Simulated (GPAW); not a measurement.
TiSe:

```xyz
4
Lattice="4.1784 0.0000 0.0000 0.0000 4.1784 0.0000 0.0000 0.0000 5.9844" Properties=species:S:1:pos:R:3 pbc="T T T"
Se    0.0000    2.0892    4.5515
Se    2.0892    0.0000    1.4329
Ti    0.0000    0.0000    0.0000
Ti    2.0892    2.0892    0.0000
```

The cell comes from a database or a generator and needn't be the stable form of this composition.

- Program: GPAW 26.7.0
- Task: relaxation of cell and atoms
- Functional: PBEsol
- Dispersion: D3(BJ)
- Potentials or basis: PAW data sets generated in the run's folder for this functional
- Cutoff: 600 eV
- Basis: pw
- k mesh: 5 × 5 × 4
- Occupations: fermi-dirac, width 0.05 eV
- Spin: no spin polarisation

At the start: pressure -5.1 GPa; volume 26.12 Å³/atom.

Question: Where does the relaxation end?

Answer: Over 13 steps the energy falls by 101.3 meV/atom and the volume is 19.52 Å³/atom (-25.3 %); space group P4/nmm (No. 129, to 0.05 Å).

Step by step:
```csv
step,energy change (eV),largest force (eV/Å),pressure (GPa),volume (Å³)
1,0.0000,0.2847,-5.09,104.48
2,-0.0280,0.1493,-4.41,103.55
3,-0.0916,0.5820,-0.47,98.67
4,-0.1000,0.5538,-0.54,98.37
5,-0.2300,0.0240,-0.05,87.96
6,-0.2323,0.0721,0.08,86.35
7,-0.2390,0.1536,0.01,85.19
8,-0.2730,0.3030,-0.03,81.47
9,-0.3175,0.4275,0.12,78.15
10,-0.3566,0.5179,-0.50,77.33
11,-0.3969,0.3025,-1.57,79.14
12,-0.4051,0.0825,-0.40,78.32
13,-0.4051,0.0059,-0.01,78.10
```

Final structure:
```
Se Ti
1.0
     4.08493    0.00000    0.00000
     0.00000    4.08493    0.00000
     0.00000    0.00000    4.68027
Se Ti
2 2
Direct
  0.00000 0.50000 0.69308
  0.50000 0.00000 0.30692
  0.00000 0.00000 0.00000
  0.50000 0.50000 0.00000
```

Caveat: the real-space grid changes only in steps as the cell moves; the volume moved by over 15 % at a fixed basis, so the end points are rough.

Cost: the PBEsol+D3(BJ) cell relaxation behind this (4 atoms in its input) took 3.1 min of wall time on one thread of AMD EPYC 9R45 (Zen 5). The host was shared with other jobs.
